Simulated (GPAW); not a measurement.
Runs of GPAW 26.7.0 on Hf. The structure is hexagonal, space group P6_3/mmc (No. 194). Conventional cell: a = 3.197 Å, b = 3.197 Å, c = 5.058 Å, α = 90.00°, β = 90.00°, γ = 120.00°. Hf (site symmetry -6m2) has 12 Hf at 3.13 to 3.20 Å as nearest neighbours. 

| task | level | potentials or basis | spin | cell | k mesh | optimizer | fmax | max steps | convergence | band path | pressure (GPa) |
| --- | --- | --- | --- | --- | --- | --- | --- | --- | --- | --- | --- |
| relaxation of cell and atoms | RPBE | the program's PAW data sets (release 1.2.1) made for this functional, pw | off | relaxed | 10 × 10 × 5 | LBFGS | 0.02 eV/Å | 100 | density=1e-05 forces=0.0001 | - | -0.1 |
| band structure | RPBE | the program's PAW data sets (release 1.2.1) made for this functional, pw | off | as given | 10 × 10 × 5 | - | - | - | - | GMKGALHA,LM,KH | 3.8 |
| band structure | r2SCAN | GPAW PAW data sets (gpaw-data 1.2.1), pw | SOC, no magnetisation | as given | 7 × 7 × 4 | - | - | - | - | GMKGALHA,LM,KH | 0.4 |
| band structure | r2SCAN | GPAW PAW data sets (gpaw-data 1.2.1), pw | off | as given | 10 × 10 × 5 | - | - | - | - | GMKGALHA,LM,KH | 0.2 |
| band structure | revPBE | the program's PAW data sets (release 1.2.1) made for this functional, pw | off | as given | 10 × 10 × 5 | - | - | - | - | GMKGALHA,LM,KH | (a) |

Alike in all rows: cutoff (eV) 600; smearing fermi-dirac 0.05 eV.

Estimate the missing entries.

(a) 3.0.

Caveats: the PAW data sets were made with another functional, which shifts forces and pressure a little (some runs); the real-space grid changes only in steps as the cell moves (some runs); spin-orbit coupling was added after a scalar SCF, so levels and gaps hold it while energy, forces, pressure and moments don't (some runs).

Runs at the PBE level aren't shown here.

Wall time of the runs with 2 atoms in the input: RPBE band structure, 46 s; revPBE band structure, 56 s; r2SCAN band structure (2 runs), 2 to 2.2 min each; RPBE cell relaxation, 2.2 min. They ran on one thread of Intel Xeon Platinum 8259CL (Skylake/Cascade Lake). This isn't a like-for-like benchmark. The hosts were shared, so the times are rough.
